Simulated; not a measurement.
Crystal: Cr.

```
Cr
1.0
     2.71400    0.00000    0.00000
    -1.35700    2.35039    0.00000
     0.00000    0.00000    4.41000
Cr
2
Direct
  0.66667 0.33333 0.75000
  0.33333 0.66667 0.25000
```

This isn't the form of Cr at room conditions, which is bcc.

Base run:

- Program: an electronic-structure code
- Functional: PBEsol
- Potentials or basis: built-in PAW
- Cutoff: 420 eV (not typed: the program's choice for these potentials)
- k mesh: 11 × 11 × 6
- Occupations: fermi-dirac, width 0.05 eV
- Spin: collinear spin, ferromagnetic start
- Starting moments: [3.0, 3.0] μB

Its results: band gap on the k mesh none (metal or under the smearing width); pressure -32.1 GPa; net moment 1.64 μB per cell; site moments Cr +0.75 μB.

Q: The run is repeated on the same cell with these changes: functional from PBEsol to LDA. What comes out?

A: Band gap on the k mesh none (metal or under the smearing width); pressure -38.3 GPa; net moment 1.11 μB per cell; site moments Cr +0.50 μB.

LDA binds more tightly than PBEsol, so the same cell stands under less pressure.

Caveats: the pressure on the cell as given is tens of GPa; the PAW data sets come from PBE, with cores solved anew for the run's functional, which leaves a small shift of forces and pressure.

Wall time of the runs with 2 atoms in the input: LDA band structure, 10 s; PBEsol band structure, 26 s. They ran on 2 threads of Intel Xeon at 2.5 GHz (Skylake/Cascade Lake). The times give a sense of scale, and aren't a controlled comparison. The hosts were shared, so the times are rough. The program was a development build.
